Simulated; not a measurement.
## Orbital character of the bands of CsH

```xyz
2
Lattice="3.8184 0.0000 0.0000 0.0000 3.8184 0.0000 0.0000 0.0000 3.8184" Properties=species:S:1:pos:R:3 pbc="T T T"
Cs    0.0000    0.0000    0.0000
H     1.9092    1.9092    1.9092
```

Atoms are numbered in the order listed.

The cell is the one relaxed in the Materials Project (mp-632319), not relaxed further here; entries there can be hypothetical.

Spin–orbit coupling is left out, though it moves levels of the heavy atoms by tenths of an eV or more.

Computed with DFT, r2SCAN, all-electron LAPW, scalar-relativistic.

Numerical set-up: a Γ-centred 8×8×8 k mesh, Fermi–Dirac smearing of 0.01 eV, basis error target 0.5 meV/atom, no spin polarisation.

Weights are projections on a minimal set of Löwdin-orthogonalised atomic shells, summed over atoms of an element; the rest lies outside that basis, and weights on diffuse cation s shells are inflated where empty shells are missing from it. Energies are in eV from the valence-band top.

Points: X (0.000, 0.500, 0.000), Γ (0.000, 0.000, 0.000).

```
           state    character
     X, -9.66 eV            ?
X, -7.99 eV (×2)  Cs 5p 100 %
     X, -0.23 eV            ?
Γ, -8.14 eV (×3)  Cs 5p 100 %
     Γ, -1.87 eV            ?
```

Task: Give the missing entry: row "X, -0.23 eV", column "character".

Result: H 1s 93 %, Cs 5p 5 %.

Task: Fill in "character" for the row "Γ, -1.87 eV".

Result: Cs 6s 49 %, H 1s 40 %, Cs 5s 11 %.

Task: Fill in "character" for the row "X, -9.66 eV".

Result: Cs 5p 95 %, H 1s 5 %.

The run behind this (2 atoms in its input) needed 7 s on one thread (processor not recorded). Command: `dft run input.yaml --threads 1 --pin off --max-ram 2048MiB --backend cpu --events-out ev --progress --plain --runs-dir out`. The program was a development build.
